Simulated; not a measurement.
Charge transition levels of the P on the S site in ZnS, term by term

Theory: DFT PBE, scalar-relativistic, plane waves, PAW. Run with 420 eV cutoff, 2×2×2 k-mesh, shifted by half a step, Gaussian smearing of 0.01 eV, collinear spin in charge 0 alone.

Host crystal, relaxed:

```
Zn S
1.0
     0.00000    2.72115    2.72115
     2.72115    0.00000    2.72115
     2.72115    2.72115    0.00000
Zn S
1 1
Direct
  0.00000 0.00000 0.00000
  0.25000 0.25000 0.25000
```

The P on the S site was set at (0.250, 0.250, 0.250) of the host cell, in a supercell of 8 sites (161 Å³), relaxed at fixed cell in each charge q. The host's Kohn–Sham gap is 2.02 eV and its static dielectric constant 9.4 (mean). For each charge: the supercell's free energy over the neutral one with q electrons exchanged at the valence band top, F(q) − F(0) + qE_v; the image-charge term; and the term that aligns the potential far from the defect with the host's.

| q | F(q) − F(0) + qE_v (eV) | image charge (eV) | alignment (eV) |
| --- | --- | --- | --- |
| +1 | -0.017 | 0.400 | -0.576 |
| 0 | 0.000 | 0.000 | 0.000 |
| -1 | 0.254 | 0.400 | -0.204 |

Problem. Add the terms and find the levels between neighbouring charges, ε(q/q′) = [A(q′) − A(q)]/(q − q′), with and without the two corrections.

Solution. A(q): -0.193 eV for +1, 0.000 eV for 0, 0.451 eV for -1.
```
 level corrected (eV over E_v) uncorrected (eV)
(+1/0)                     0.19              0.02
(0/-1)                     0.45              0.25
```

As a check, a point charge in a simple cubic cell of this volume has q²αe²/(2εL) = 0.400 q² eV (e² = 14.40 eV Å, α = 2.837, L = 5.44 Å); the shape of the real cell can change it somewhat. The term grows as q², so it pushes donor levels down and acceptor levels up. The program doubts the alignment for q = +1, -1, so levels beside it are uncertain by about that term.

Problem. Which of these charges is lowest with the Fermi level at the valence band top, at mid-gap and at the conduction band bottom?

Solution. The line A(q) + qE_F that lies lowest gives the charge: +1 at E_F = 0.00 eV, -1 at E_F = 1.01 eV, -1 at E_F = 2.02 eV. In charge +1, 0 the cell has partly filled levels, from a carrier spread over the host's bands, a defect level that the small cell broadens into a band, or a degenerate defect level that the symmetric start can't split, so the levels beside it are doubtful. Without the alignment that the program doubts, the level (+1/0) would lie at -0.38 eV, outside the gap, so these runs don't decide whether the defect changes charge there. Charges beyond those computed could lie lower near the band edges.

Problem. The neutral defect forms at 2.33 eV with atoms taken from and returned to the elements. What are the formation energies at those three Fermi levels, and what share of sites would hold the defect at 1200 K with E_F at mid-gap, if the host still stood at that temperature?

Solution. E_f = E_f(0) + A(q) + qE_F = 2.14, 1.78, 0.77 eV. In the dilute limit the share is exp(−E_f/k_BT) = exp(−1.775/0.1034) = 3.5×10⁻⁸, leaving out degeneracy and vibrational entropy. Both elements stand at their elemental potentials, a limit that the host or competing compounds often put out of reach. The small cell and the narrow Kohn–Sham gap leave errors of tenths of an eV or more, which change the share by orders of magnitude.

Run times: 7 of the runs behind this (inputs of 2 to 32 atoms) took 0.56 to 25 s of wall time each (median 2.5 s), on 1 to 10 threads of Intel Xeon Platinum 8259CL (Skylake/Cascade Lake) or Intel Xeon Platinum 8581C (Emerald Rapids), where recorded. For example: PBE single point, 0.56 s on 4 threads; PBE relaxation (3 runs), 1.8 to 2.5 s each on 4 threads. Launch command of the longest: `dft run input.yaml --threads 10 --pin off --max-ram 40960MiB --backend cpu --events-out ev --progress --plain --runs-dir out`. This isn't a like-for-like benchmark. Some machines were shared, so the times are rough. The program was a development build.
